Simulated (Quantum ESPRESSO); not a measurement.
The system is NaTiO2.

```
CELL_PARAMETERS angstrom
1.50659 0.86983 5.39905
-1.50659 0.86983 5.39905
0.00000 -1.73966 5.39905
ATOMIC_POSITIONS crystal
Ti 0.50000 0.50000 0.50000
Na 0.00000 0.00000 0.00000
O 0.23620 0.23620 0.23620
O 0.76380 0.76380 0.76380
```

The cell comes from a database or a generator and needn't be the stable form of this composition.

Base run:

| Property | Result |
| --- | --- |
| Program | Quantum ESPRESSO 7.5 |
| Functional | PBEsol |
| Potentials or basis | GBRV 1.5 PBEsol |
| Cutoff | 612 eV |
| Density cutoff | 4898 eV |
| k mesh | 8 × 8 × 8 |
| Occupations | fermi-dirac, width 0.05 eV |
| Spin | no spin polarisation |
| Hubbard terms | Ti d U = 6 eV |

Its results: band gap on the k mesh none (metal or under the smearing width); pressure 1.4 GPa; largest force 0.136 eV/Å.

Problem. The run is repeated on the same cell with these changes: hubbard terms from Ti d U = 6 eV to Ti d U = 2 eV. What comes out?

Solution. Band gap on the k mesh none (metal or under the smearing width); pressure -2.0 GPa; largest force 0.006 eV/Å.

Caveats: an odd number of electrons without spin polarisation forces a metal; a magnetic or distorted state may lie lower; U without spin polarisation on a metal has little footing.

Run times: of two timed runs behind this (inputs of 4 atoms), the shorter took 2.7 min of wall time and the longer 2.9 min, on 2 MPI ranks of Arm Neoverse V2. The hosts were shared, so the times are rough.
